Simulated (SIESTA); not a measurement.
Crystal: BaO2.

```
Ba O
1.0
    -1.90080    1.90080    3.38930
     1.90080   -1.90080    3.38930
     1.90080    1.90080   -3.38930
Ba O
1 2
Direct
  0.00000 0.00000 0.00000
  0.60930 0.60930 0.00000
  0.39070 0.39070 0.00000
```

Program: SIESTA 5.4.2. Alike in all runs: no spin polarisation; cell as given; k mesh 10 × 10 × 10; smearing fermi-dirac 0.05 eV; grid cutoff 800 Ry; energy shift 0.003 Ry.

Q: Order these runs on this cell by their pressure, lowest first.
A. level LDA; potentials or basis PseudoDojo 0.4 standard (LDA files), DZP (energy shift 0.003 Ry; two zetas on semicore shells; d shell added on Ba)
B. level PBE; potentials or basis PseudoDojo 0.4 standard (PBE files), DZP (energy shift 0.003 Ry; two zetas on semicore shells; d shell added on Ba)
C. level PBEsol; potentials or basis PseudoDojo 0.4 standard (PBEsol files), DZP (energy shift 0.003 Ry; two zetas on semicore shells; d shell added on Ba)

A: A (-3.1 GPa), C (0.3 GPa), B (5.0 GPa).

Caveats: this set's barium file shifts pressures by up to 1 GPa against other sets; the basis of atomic orbitals isn't converged, which shifts pressures, moduli and gaps.

Wall time of the runs with 3 atoms in the input: LDA band structure, 68 s; PBEsol band structure, 71 s; PBE single point, 74 s. They ran on one thread of Arm Neoverse V1. Launch command of the longest: `siesta BaO2.fdf > BaO2.out 2>&1`. The times give a sense of scale, and aren't a controlled comparison. The hosts were shared, so the times are rough.
